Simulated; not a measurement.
# All-electron card of K$_{2}$HgO$_{2}$

```
K Hg O
1.0
    -1.96400    1.96400    6.94000
     1.96400   -1.96400    6.94000
     1.96400    1.96400   -6.94000
K Hg O
2 1 2
Direct
  0.33100 0.33100 0.00000
  0.66900 0.66900 0.00000
  0.00000 0.00000 0.00000
  0.14100 0.14100 0.00000
  0.85900 0.85900 0.00000
```

Atom numbers follow the list: K1, K2, Hg3, O4, O5.

The cell is COD entry 1537420, as deposited and not checked against the literature; nothing was relaxed.

No spin–orbit coupling, which matters for the heavy atoms here.

All numbers are computed: DFT, PBE, all-electron LAPW, scalar-relativistic; DFT, PBE, PAW with the program's default frozen-core files, scalar-relativistic.

For LAPW: a Γ-centred 5×5×7 k mesh, Fermi–Dirac smearing of 0.02 eV, basis error target 1 meV/atom, no spin polarisation; this mesh doesn't keep the crystal's whole symmetry, which leaves small spurious terms. PAW takes a cutoff of 420 eV at this cell. The runs share mesh, smearing and spin set-up. Values come from LAPW unless marked.

- Bader charges (from the PAW run): K1 +0.81, Hg3 +0.61, O4 -1.12 e
- Volume per atom: 144.5 bohr³

Question: Band gap: what does the calculation give?

Answer: 2.26 eV, indirect from Γ to the line S0 (-0.27, 0.27, 0.27)–Γ.

Question: Give the computed value. Pressure at this cell.

Answer: 2.21 GPa.

Question: Löwdin charges (with 0.36 e of the cell spilling out of the atomic basis, so their sizes and signs hang on that basis): what does the calculation give?

Answer: K1 0.74, Hg3 1.11, O4 -1.11 e.

Question: Give the computed value. Stress xx, yy, zz (compression positive).

Answer: 1.22, 1.22, 4.19 GPa.

Question: Largest force: what does the calculation give?

Answer: 0.465 eV/Å on O4.

Question: Predict this quantity. Smallest direct gap on the path.

Answer: 2.37 eV.

Run times: of two timed runs behind this (inputs of 5 atoms), the shorter took 19 s of wall time and the longer 2.9 min, on 2 threads (processor not recorded). The program was a development build.
